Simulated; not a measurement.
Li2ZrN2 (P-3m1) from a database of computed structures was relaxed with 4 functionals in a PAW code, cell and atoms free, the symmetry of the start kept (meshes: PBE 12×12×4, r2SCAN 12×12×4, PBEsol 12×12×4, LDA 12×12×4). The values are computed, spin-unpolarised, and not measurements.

The PBE result:
```
Li Zr N
1.0
     3.28632    0.00000    0.00000
    -1.64316    2.84604    0.00000
     0.00000    0.00000    5.46759
Li Zr N
2 1 2
Direct
  0.66667 0.33333 0.38222
  0.33333 0.66667 0.61778
  0.00000 0.00000 0.00000
  0.66667 0.33333 0.77734
  0.33333 0.66667 0.22266
```

It is trigonal, P-3m1 (No. 164); a = 3.286 Å, c = 5.468 Å in the conventional setting, 10.23 Å³ an atom. Around Li lie 4 N at 2.09–2.16 Å; around Zr lie 6 N at 2.25 Å; around N lie 4 Li at 2.09–2.16 Å and 3 Zr at 2.25 Å.

(1) Order the functionals by the relaxed volume, smallest first.
A. PBE
B. LDA
C. PBEsol
D. r2SCAN

(2) How does the cell change with PBEsol?

(3) What lattice does r2SCAN give?

(4) Held at the r2SCAN cell, what mean stress do LDA and PBE find, and does its sign point to their own minimum?

Answers

(1) B (9.66 Å³/atom), C (9.96 Å³/atom), D (10.11 Å³/atom), A (10.23 Å³/atom).

(2) a = 3.259 Å, c = 5.418 Å; the volume differs by -2.6 % from PBE's. Li has 4 N at 2.07–2.14 Å; Zr has 6 N at 2.23 Å; N has 4 Li at 2.07–2.14 Å and 3 Zr at 2.23 Å.

(3) a = 3.279 Å, c = 5.428 Å; the volume differs by -1.2 % from PBE's. Li has 4 N at 2.09–2.13 Å; Zr has 6 N at 2.25 Å; N has 4 Li at 2.09–2.13 Å and 3 Zr at 2.25 Å.

(4) Yes. LDA -7.21 GPa, and its relaxed volume is -4.5 % from r2SCAN's; PBE +1.64 GPa, and its relaxed volume is +1.2 % from r2SCAN's. Compression counts positive, so a positive stress asks for a larger cell.

Wall time of the runs with 5 atoms in the input: LDA single point, 0.72 s; PBE band structure, 0.82 s; PBE relaxation, 3.4 s; LDA relaxation, 3.4 s; PBEsol relaxation, 3.7 s; r2SCAN relaxation, 4.6 s. They ran on 4 threads of AMD EPYC 9R45 (Zen 5). Launch command: `dft run input.yaml --threads 4 --pin off --max-ram 5529MiB --backend cpu --events-out ev --progress --plain --runs-dir out`. The times give a sense of scale, and aren't a controlled comparison. The hosts were shared, so the times are rough. The program was a development build.
